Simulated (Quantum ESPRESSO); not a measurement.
# W2C (P-3m1) in Quantum ESPRESSO: further runs, part 2 of 2

Quantum ESPRESSO 7.5. The steps go on from the part before.

**3. Single point, PBE, collinear spin, random start**

File pw.in:

```
&CONTROL
  calculation = 'scf'
  prefix = 'pwscf'
  outdir = './tmp'
  pseudo_dir = './pseudo'
  tprnfor = .true.
  tstress = .true.
  disk_io = 'nowf'
/
&SYSTEM
  ibrav = 0
  nat = 3
  ntyp = 3
  ecutwfc = 82
  nbnd = 27
  occupations = 'smearing'
  smearing = 'fd'
  degauss = 0.00367493
  nspin = 2
  starting_magnetization(1) = -0
  starting_magnetization(2) = 0.0114
  starting_magnetization(3) = 0
/
&ELECTRONS
  conv_thr = 6d-10
  electron_maxstep = 120
  mixing_beta = 0.3
/
ATOMIC_SPECIES
W1   183.8400 W.upf
W2   183.8400 W.upf
C     12.0110 C.upf
CELL_PARAMETERS angstrom
   3.0700456420    0.0000000000    0.0000000000
  -1.5350228210    2.6587375167    0.0000000000
   0.0000000000    0.0000000000    4.6784280000
ATOMIC_POSITIONS crystal
W1     0.6666666667    0.3333333333    0.2536690000
W2     0.3333333333    0.6666666667    0.7463310000
C      0.0000000000    0.0000000000    0.0000000000
K_POINTS automatic
4 4 2 0 0 0
```

Potentials or basis: PseudoDojo 0.4.1 SR PBE standard.

Command:

```bash
OMP_NUM_THREADS=2 pw.x -in pw.in > pw.out
```

pw.out:

```text
This program is part of the open-source Quantum ESPRESSO suite
     for quantum simulation of materials; please cite
[... 9 lines left out ...]
     --------------------
     sticks:   dense  smooth     PW     G-vecs:    dense   smooth      PW
     Sum         757     757    223                25911    25911    4065

     Using Slab Decomposition

     bravais-lattice index     =            0
     lattice parameter (alat)  =       5.8015  a.u.
     unit-cell volume          =     257.7014 (a.u.)^3
     number of atoms/cell      =            3
     number of atomic types    =            3
     number of electrons       =        32.00
     number of Kohn-Sham states=           27
     kinetic-energy cutoff     =      82.0000  Ry
     charge density cutoff     =     328.0000  Ry
     scf convergence threshold =      6.0E-10
     mixing beta               =       0.3000
     number of iterations used =            8  plain     mixing
     Exchange-correlation= PBE
                           (   1   4   3   4   0   0   0)

     celldm(1)=   5.801545  celldm(2)=   0.000000  celldm(3)=   0.000000
     celldm(4)=   0.000000  celldm(5)=   0.000000  celldm(6)=   0.000000

     crystal axes: (cart. coord. in units of alat)
               a(1) = (   1.000000   0.000000   0.000000 )
               a(2) = (  -0.500000   0.866025   0.000000 )
               a(3) = (   0.000000   0.000000   1.523895 )

     reciprocal axes: (cart. coord. in units 2 pi/alat)
               b(1) = (  1.000000  0.577350 -0.000000 )
               b(2) = (  0.000000  1.154701  0.000000 )
               b(3) = (  0.000000 -0.000000  0.656213 )

     PseudoPot. # 1 for W  read from file:
     W.upf
     Pseudo is Norm-conserving + core correction, Zval = 14.0
     Generated using ONCVPSP code by D. R. Hamann
     Using radial grid of 1396 points,  8 beta functions with:
                l(1) =   0
                l(2) =   0
                l(3) =   1
                l(4) =   1
                l(5) =   2
                l(6) =   2
                l(7) =   3
                l(8) =   3

[... 203 lines left out ...]

   -53.5752 -53.5000 -18.1983 -17.6507 -17.6507 -17.5170 -17.5170 -17.3153
     6.6743  12.8602  15.8554  15.8554  17.2954  19.8251  19.9061  19.9061
    20.2279  20.2279  21.8283  21.8283  22.8317  28.0354  28.6703  28.6703
    31.6582  34.6770  36.9062
[... 17 lines left out ...]
   -53.5255 -53.5222 -17.9928 -17.9431 -17.6468 -17.6342 -17.5894 -17.5764
     7.8366  13.4122  14.7572  15.8734  17.2957  17.7152  18.5733  20.1726
    22.0041  22.0828  22.3925  22.8845  25.4587  27.6494  27.6673  28.9726
    32.3079  34.3736  36.3242

          k = 0.0000-0.5774 0.0000 (  3222 PWs)   bands (ev):

   -53.5225 -53.4975 -18.1391 -17.9698 -17.8355 -17.8180 -17.5718 -17.5461
     8.5007  12.9064  15.4666  15.4957  15.8562  17.8619  19.5225  22.6465
    23.5009  23.8371  24.2958  24.4656  24.7652  25.0438  27.8512  29.6212
    29.6443  33.8566  35.0421

          k = 0.0000-0.5774-0.3281 (  3248 PWs)   bands (ev):

   -53.5107 -53.5093 -18.1937 -18.1744 -17.7004 -17.6922 -17.5615 -17.5484
     8.3709  12.9052  15.1368  16.0041  17.1846  18.6392  18.8220  20.8099
    21.5374  23.2715  23.8235  24.1005  24.4572  27.7338  28.3819  29.8188
    31.7535  33.2089  33.2263
[... 10 lines left out ...]
   -53.5107 -53.5092 -18.1104 -18.0866 -17.8318 -17.8260 -17.5137 -17.5101
     8.4854  13.9058  14.2618  15.3890  18.0315  18.4067  18.4705  20.1433
    21.2348  23.1817  23.7966  24.4682  25.9769  26.9238  28.8087  30.0407
    30.5387  32.4147  34.7881

 ------ SPIN DOWN ----------

          k = 0.0000 0.0000 0.0000 (  3271 PWs)   bands (ev):

   -53.5751 -53.5000 -18.1982 -17.6506 -17.6506 -17.5169 -17.5169 -17.3153
     6.6743  12.8602  15.8554  15.8554  17.2954  19.8252  19.9061  19.9061
    20.2280  20.2280  21.8283  21.8283  22.8317  28.0354  28.6703  28.6703
    31.6582  34.6770  36.9061
[... 17 lines left out ...]
   -53.5255 -53.5222 -17.9928 -17.9431 -17.6467 -17.6342 -17.5894 -17.5763
     7.8366  13.4123  14.7572  15.8734  17.2957  17.7153  18.5733  20.1726
    22.0041  22.0828  22.3926  22.8845  25.4587  27.6494  27.6673  28.9726
    32.3079  34.3736  36.3241

          k = 0.0000-0.5774 0.0000 (  3222 PWs)   bands (ev):

   -53.5224 -53.4975 -18.1391 -17.9698 -17.8354 -17.8180 -17.5718 -17.5461
     8.5006  12.9064  15.4666  15.4957  15.8562  17.8619  19.5225  22.6465
    23.5009  23.8371  24.2958  24.4656  24.7652  25.0438  27.8512  29.6213
    29.6444  33.8566  35.0421

          k = 0.0000-0.5774-0.3281 (  3248 PWs)   bands (ev):

   -53.5106 -53.5093 -18.1937 -18.1744 -17.7003 -17.6922 -17.5614 -17.5483
     8.3709  12.9052  15.1368  16.0041  17.1846  18.6392  18.8220  20.8099
    21.5374  23.2716  23.8236  24.1006  24.4573  27.7338  28.3819  29.8188
    31.7535  33.2090  33.2263
[... 10 lines left out ...]
   -53.5107 -53.5092 -18.1104 -18.0865 -17.8318 -17.8259 -17.5137 -17.5101
     8.4854  13.9058  14.2618  15.3890  18.0315  18.4067  18.4705  20.1433
    21.2348  23.1817  23.7967  24.4682  25.9769  26.9239  28.8087  30.0407
    30.5387  32.4147  34.7881

     the Fermi energy is    21.3612 ev

!    total energy              =    -315.44951383 Ry
     estimated scf accuracy    <          6.3E-11 Ry
     smearing contrib. (-TS)   =      -0.00140064 Ry
     internal energy E=F+TS    =    -315.44811319 Ry

     The total energy is F=E-TS. E is the sum of the following terms:
     one-electron contribution =     -34.37850612 Ry
     hartree contribution      =      35.95282593 Ry
     xc contribution           =     -70.59148852 Ry
     ewald contribution        =    -246.43094448 Ry

     total magnetization       =     0.00 Bohr mag/cell
     absolute magnetization    =     0.00 Bohr mag/cell

     convergence has been achieved in  13 iterations

     Forces acting on atoms (cartesian axes, Ry/au):

     atom    1 type  1   force =     0.00000000    0.00000000   -0.02958269
     atom    2 type  2   force =     0.00000000    0.00000000    0.02958284
     atom    3 type  3   force =     0.00000000    0.00000000   -0.00000016

     Total force =     0.041836     Total SCF correction =     0.000002

     Computing stress (Cartesian axis) and pressure

          total   stress  (Ry/bohr**3)                   (kbar)     P=      -17.39
   0.00021888   0.00000000   0.00000000           32.20        0.00        0.00
   0.00000000   0.00021888  -0.00000000            0.00       32.20       -0.00
   0.00000000  -0.00000000  -0.00079246            0.00       -0.00     -116.57

=------------------------------------------------------------------------------=
   JOB DONE.
=------------------------------------------------------------------------------=
```

What came out:

* Free energy: -4291.9093 eV
* Pressure: -1.7 GPa
* Largest force: 0.761 eV/Å
* Band gap on the k mesh: none (metal or under the smearing width)
* Net moment: 0.00 μB per cell
* Absolute moment: 0.00 μB per cell
* Valence electrons inside the program's atomic spheres: W 9.42; C 3.63

Forces on the atoms (eV/Å):
```
W    0.000  0.000 -0.761
W    0.000  0.000  0.761
C    0.000  0.000  0.000
```

Caveat: the k mesh is coarse (spacing up to 0.67 Å⁻¹), so the values aren't converged. Spin-orbit coupling is left out, which matters for the levels of W.

**4. Single point, PBE**

File pw.in:

```
&CONTROL
  calculation = 'scf'
  prefix = 'pwscf'
  outdir = './tmp'
  pseudo_dir = './pseudo'
  tprnfor = .true.
  tstress = .true.
  disk_io = 'nowf'
/
&SYSTEM
  ibrav = 0
  nat = 3
  ntyp = 2
  ecutwfc = 82
  nbnd = 24
  occupations = 'smearing'
  smearing = 'fd'
  degauss = 0.00367493
/
&ELECTRONS
  conv_thr = 6d-10
  electron_maxstep = 120
  mixing_beta = 0.5
/
ATOMIC_SPECIES
W    183.8400 W.upf
C     12.0110 C.upf
CELL_PARAMETERS angstrom
   3.0700456420    0.0000000000    0.0000000000
  -1.5350228210    2.6587375167    0.0000000000
   0.0000000000    0.0000000000    4.6784280000
ATOMIC_POSITIONS crystal
W      0.6666666667    0.3333333333    0.2536690000
W      0.3333333333    0.6666666667    0.7463310000
C      0.0000000000    0.0000000000    0.0000000000
K_POINTS automatic
4 4 2 0 0 0
```

Potentials or basis: PseudoDojo 0.4.1 SR PBE standard.

Command:

```bash
OMP_NUM_THREADS=2 pw.x -in pw.in > pw.out
```

pw.out:

```text
This program is part of the open-source Quantum ESPRESSO suite
     for quantum simulation of materials; please cite
[... 9 lines left out ...]
     --------------------
     sticks:   dense  smooth     PW     G-vecs:    dense   smooth      PW
     Sum         757     757    223                25911    25911    4065

     Using Slab Decomposition

     bravais-lattice index     =            0
     lattice parameter (alat)  =       5.8015  a.u.
     unit-cell volume          =     257.7014 (a.u.)^3
     number of atoms/cell      =            3
     number of atomic types    =            2
     number of electrons       =        32.00
     number of Kohn-Sham states=           24
     kinetic-energy cutoff     =      82.0000  Ry
     charge density cutoff     =     328.0000  Ry
     scf convergence threshold =      6.0E-10
     mixing beta               =       0.5000
     number of iterations used =            8  plain     mixing
     Exchange-correlation= PBE
                           (   1   4   3   4   0   0   0)

     celldm(1)=   5.801545  celldm(2)=   0.000000  celldm(3)=   0.000000
     celldm(4)=   0.000000  celldm(5)=   0.000000  celldm(6)=   0.000000

     crystal axes: (cart. coord. in units of alat)
               a(1) = (   1.000000   0.000000   0.000000 )
               a(2) = (  -0.500000   0.866025   0.000000 )
               a(3) = (   0.000000   0.000000   1.523895 )

     reciprocal axes: (cart. coord. in units 2 pi/alat)
               b(1) = (  1.000000  0.577350 -0.000000 )
               b(2) = (  0.000000  1.154701  0.000000 )
               b(3) = (  0.000000 -0.000000  0.656213 )

     PseudoPot. # 1 for W  read from file:
     W.upf
     Pseudo is Norm-conserving + core correction, Zval = 14.0
     Generated using ONCVPSP code by D. R. Hamann
     Using radial grid of 1396 points,  8 beta functions with:
                l(1) =   0
                l(2) =   0
                l(3) =   1
                l(4) =   1
                l(5) =   2
                l(6) =   2
                l(7) =   3
                l(8) =   3

     PseudoPot. # 2 for C  read from file:
     C.upf
     Pseudo is Norm-conserving + core correction, Zval =  4.0
     Generated using ONCVPSP code by D. R. Hamann
     Using radial grid of 1248 points,  4 beta functions with:
                l(1) =   0
                l(2) =   0
                l(3) =   1
                l(4) =   1

     atomic species   valence    mass     pseudopotential
     W                14.00   183.84000     W ( 1.00)
     C                 4.00    12.01100     C ( 1.00)

     12 Sym. Ops., with inversion, found

   Cartesian axes

     site n.     atom                  positions (alat units)
         1        W      tau(   1) = (   0.5000000   0.2886751   0.3865650  )
         2        W      tau(   2) = (  -0.0000000   0.5773503   1.1373303  )
         3        C      tau(   3) = (   0.0000000   0.0000000   0.0000000  )

     number of k points=     8  Fermi-Dirac smearing, width (Ry)=  0.0037
                       cart. coord. in units 2pi/alat
        k(    1) = (   0.0000000   0.0000000   0.0000000), wk =   0.0625000
        k(    2) = (   0.0000000   0.0000000  -0.3281065), wk =   0.0625000
        k(    3) = (   0.0000000   0.2886751   0.0000000), wk =   0.3750000
        k(    4) = (   0.0000000   0.2886751  -0.3281065), wk =   0.3750000
        k(    5) = (   0.0000000  -0.5773503   0.0000000), wk =   0.1875000
        k(    6) = (   0.0000000  -0.5773503  -0.3281065), wk =   0.1875000
        k(    7) = (   0.2500000   0.4330127   0.0000000), wk =   0.3750000
        k(    8) = (   0.2500000   0.4330127  -0.3281065), wk =   0.3750000

     Dense  grid:    25911 G-vectors     FFT dimensions: (  36,  36,  54)

     Initial potential from superposition of free atoms

     starting charge      31.9989, renormalised to      32.0000
     Starting wfcs are   24 randomized atomic wfcs

     Self-consistent Calculation

     iteration #  1     ecut=    82.00 Ry     beta= 0.50
     Davidson diagonalization with overlap
     ethr =  1.00E-02,  avg # of iterations =  3.6

     total energy              =    -315.21809393 Ry
     estimated scf accuracy    <       0.56644723 Ry
[... 64 lines left out ...]
     iteration # 11     ecut=    82.00 Ry     beta= 0.50
     Davidson diagonalization with overlap
     ethr =  2.07E-12,  avg # of iterations =  2.6

     End of self-consistent calculation

          k = 0.0000 0.0000 0.0000 (  3271 PWs)   bands (ev):

   -53.5752 -53.5001 -18.1983 -17.6507 -17.6507 -17.5170 -17.5170 -17.3153
     6.6743  12.8602  15.8554  15.8554  17.2954  19.8252  19.9061  19.9061
    20.2279  20.2279  21.8283  21.8283  22.8317  28.0354  28.6703  28.6703
[... 15 lines left out ...]
   -53.5255 -53.5222 -17.9929 -17.9431 -17.6468 -17.6343 -17.5894 -17.5764
     7.8366  13.4122  14.7572  15.8734  17.2957  17.7153  18.5733  20.1726
    22.0041  22.0828  22.3925  22.8845  25.4587  27.6494  27.6673  28.9726

          k = 0.0000-0.5774 0.0000 (  3222 PWs)   bands (ev):

   -53.5225 -53.4975 -18.1391 -17.9698 -17.8355 -17.8180 -17.5718 -17.5461
     8.5007  12.9064  15.4666  15.4957  15.8562  17.8619  19.5225  22.6465
    23.5009  23.8371  24.2958  24.4656  24.7652  25.0438  27.8513  29.6443

          k = 0.0000-0.5774-0.3281 (  3248 PWs)   bands (ev):

   -53.5107 -53.5093 -18.1937 -18.1744 -17.7004 -17.6922 -17.5615 -17.5484
     8.3709  12.9052  15.1368  16.0042  17.1846  18.6392  18.8220  20.8099
    21.5374  23.2715  23.8235  24.1005  24.4572  27.7338  28.3819  29.8188

          k = 0.2500 0.4330 0.0000 (  3236 PWs)   bands (ev):
[... 7 lines left out ...]
   -53.5107 -53.5093 -18.1104 -18.0866 -17.8319 -17.8260 -17.5137 -17.5101
     8.4854  13.9058  14.2618  15.3890  18.0315  18.4067  18.4705  20.1433
    21.2348  23.1817  23.7966  24.4682  25.9769  26.9238  28.8087  30.0407

     the Fermi energy is    21.3611 ev

!    total energy              =    -315.44951714 Ry
     estimated scf accuracy    <          8.6E-11 Ry
     smearing contrib. (-TS)   =      -0.00140068 Ry
     internal energy E=F+TS    =    -315.44811646 Ry

     The total energy is F=E-TS. E is the sum of the following terms:
     one-electron contribution =     -34.37852885 Ry
     hartree contribution      =      35.95285706 Ry
     xc contribution           =     -70.59150019 Ry
     ewald contribution        =    -246.43094448 Ry

     convergence has been achieved in  11 iterations

     Forces acting on atoms (cartesian axes, Ry/au):

     atom    1 type  1   force =    -0.00000000   -0.00000000   -0.02958431
     atom    2 type  1   force =     0.00000000   -0.00000000    0.02958431
     atom    3 type  2   force =    -0.00000000    0.00000000    0.00000000

     Total force =     0.041839     Total SCF correction =     0.000071

     Computing stress (Cartesian axis) and pressure

          total   stress  (Ry/bohr**3)                   (kbar)     P=      -17.36
   0.00021907   0.00000000   0.00000000           32.23        0.00        0.00
   0.00000000   0.00021907   0.00000000            0.00       32.23        0.00
   0.00000000   0.00000000  -0.00079227            0.00        0.00     -116.55

=------------------------------------------------------------------------------=
   JOB DONE.
=------------------------------------------------------------------------------=
```

Hardware: 2 threads of Intel Xeon Platinum 8259CL at 2.50GHz (Skylake/Cascade Lake), shared host.

Results:

```yaml
Free_energy: -4291.9093 eV
Pressure: -1.7 GPa
Largest_force: 0.761 eV/Å
Band_gap_on_the_k_mesh: none (metal or under the smearing width)
```

Forces on the atoms (eV/Å):
```
W    0.000  0.000 -0.761
W    0.000  0.000  0.761
C    0.000  0.000  0.000
```

Stress tensor (GPa, compression positive):
```
  3.22   0.00   0.00
  0.00   3.22   0.00
  0.00   0.00 -11.65
```

Levels at points of the mesh, in eV from the Fermi level:
| k point | band 12 | band 13 | band 14 | band 15 | band 16 | band 17 | band 18 | band 19 | band 20 | band 21 |
| --- | --- | --- | --- | --- | --- | --- | --- | --- | --- | --- |
| (0.00, 0.00, 0.00) | -5.51 | -4.07 | -1.54 | -1.46 | -1.46 | -1.13 | -1.13 | 0.47 | 0.47 | 1.47 |
| (0.00, 0.00, -0.50) | -5.82 | -3.32 | -2.87 | -2.38 | -2.38 | 0.96 | 0.96 | 1.55 | 1.55 | 3.20 |
| (0.00, -0.50, 0.00) | -5.87 | -5.50 | -3.50 | -1.84 | 1.29 | 2.14 | 2.48 | 2.93 | 3.10 | 3.40 |
| (0.00, -0.50, -0.50) | -5.36 | -4.18 | -2.72 | -2.54 | -0.55 | 0.18 | 1.91 | 2.46 | 2.74 | 3.10 |

Caveat: the k mesh is coarse (spacing up to 0.67 Å⁻¹), so the values aren't converged. The run has no spin-orbit coupling, so splittings on W are missing.

**5. For comparison**

An earlier run on the cell as given: functional PBE; potentials or basis SSSP 1.3 efficiency PBE; cutoff 748 eV; density cutoff 5987 eV; k mesh 10 × 10 × 6; occupations fermi-dirac, width 0.05 eV; no spin polarisation.

- Pressure: -1.3 GPa
- Largest force: 0.070 eV/Å
- Band gap on the k mesh: none (metal or under the smearing width)

**6. The runs side by side**

```tsv
potentials or basis	spin	k mesh	cutoff (eV)	mixing beta	mesh quality	gap on the mesh (eV)	pressure (GPa)	largest force (eV/Å)
SSSP 1.3 efficiency PBE	off	10 × 10 × 6	748	0.5	not flagged	none	-1.3	0.07
PseudoDojo 0.4.1 SR PBE standard	collinear, random start	4 × 4 × 2	1116	0.3	coarse	none	-1.7	0.76
PseudoDojo 0.4.1 SR PBE standard	off	4 × 4 × 2	1116	0.5	coarse	none	-1.7	0.76
```

Alike in all rows: task single point; level PBE; cell as given; smearing fermi-dirac 0.05 eV.

Caveats: some runs use coarse meshes.

Total energies depend on the potentials used, so only differences within one code and one set of settings carry meaning.
